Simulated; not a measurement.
# In3GaN4: the change of force along direction with displacement

All atoms of one element of a crystal moved along a line, all else fixed, by plane-wave density functional theory with PAW datasets, free energies less that of the undisturbed cell, pressure positive in compression; scalar-relativistic. The results are calculated, by an electronic-structure code.

The cell before atoms are moved (space group P3m1, No. 156):
```
In3GaN4
1.0
      3.4906     0.0000     0.0000
     -1.7453     3.0230     0.0000
      0.0000     0.0000    11.3656
In Ga N
3 1 4
Direct
  0.00000 0.00000 0.74950
  0.33330 0.66670 0.00880
  0.33330 0.66670 0.49010
  0.00000 0.00000 0.24660
  0.00000 0.00000 0.07480
  0.00000 0.00000 0.55780
  0.33330 0.66670 0.29630
  0.33330 0.66670 0.81700
```

Settings of every row: functional PBE; dispersion none; spin none; wave cutoff 420 eV; k mesh 12x12x4; occupations gaussian; smearing width 0.15 eV; k shift 0x0x0; start relaxed; moved element In; direction -0.80944, -0.46733, 0.35554 Cartesian unit vector.

Limits: the cell comes from a prototype or a list of computed structures and needn't be the stable phase.

```
row  displacement (Å)  force along direction (eV/Å summed over the moved atoms)  energy change (eV a cell)  pressure (GPa)
  1              -0.5                                                     12.63                     3.3504           9.746
  2             -0.25                                                      6.89                     0.8925           2.451
  3                 0                                                      0.00                          0          -0.006
  4             0.125                                                     -4.15                      0.253           1.052
  5             0.375                                                         ?                          ?               ?
  6               0.5                                                    -24.17                     5.0273          16.484
```

Question: what force along direction should row 5 give?

Worked fit of force along direction. Take t = displacement, in Å. The shown rows have t = -0.5, -0.25, 0, 0.125, 0.5. Least squares give force along direction = 0.068 − 36.248 × t − 23.648 × t² eV/Å summed over the moved atoms; a straight line predicts inner rows, each left out in turn, worse (root mean square 3 against 0.93 eV/Å summed over the moved atoms). The rows lie off it by 0.35, -0.76, -0.07, 0.68, -0.20 (root mean square 0.49 eV/Å summed over the moved atoms). The withheld row has t = 0.375, so the fit gives 0.068 − 36.248 × (0.375) − 23.648 × (0.375)² = -16.85 eV/Å summed over the moved atoms.

The calculation gave -15.42 eV/Å summed over the moved atoms. The fit lies 1.43 eV/Å summed over the moved atoms (9.3 % of the value, 3.9 % of the column's range) below it; its largest miss of a shown row is 0.76 eV/Å summed over the moved atoms.

The other values of row 5: energy change 2.5862 eV a cell; pressure 8.929 GPa.
